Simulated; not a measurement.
AlRu:

```
Ru Al
1.0
     2.99160    0.00000    0.00000
     0.00000    2.99160    0.00000
     0.00000    0.00000    2.99160
Ru Al
1 1
Direct
  0.50000 0.50000 0.50000
  0.00000 0.00000 0.00000
```

Program: an electronic-structure code. Alike in all runs: potentials or basis all-electron LAPW, scalar-relativistic; no spin polarisation; cell as given; k mesh 9 × 9 × 9; cutoff (eV) 241; basis error allowed 0.001 eV/atom.

Problem. Order these runs on this cell by their pressure, lowest first.
A. level LDA; smearing gaussian 0.1 eV
B. level r2SCAN+U; U Ru d U = 3.5 eV; smearing gaussian 0.05 eV
C. level PBE; smearing fermi-dirac 0.05 eV

Solution. A (-8.2 GPa), B (-3.6 GPa), C (2.5 GPa).

Caveats: U is the effective U less J, on atomic orbitals that reach past the spheres (some runs); U without spin polarisation on a metal has little footing (some runs); the U is typed as a test and isn't derived for this compound (some runs).

Cost: 3 timed runs behind this (inputs of 2 atoms) took 5.3 to 11 s of wall time each, on one thread of Arm Neoverse V1 or Arm Neoverse V2. The hosts were shared, so the times are rough. The program was a development build.
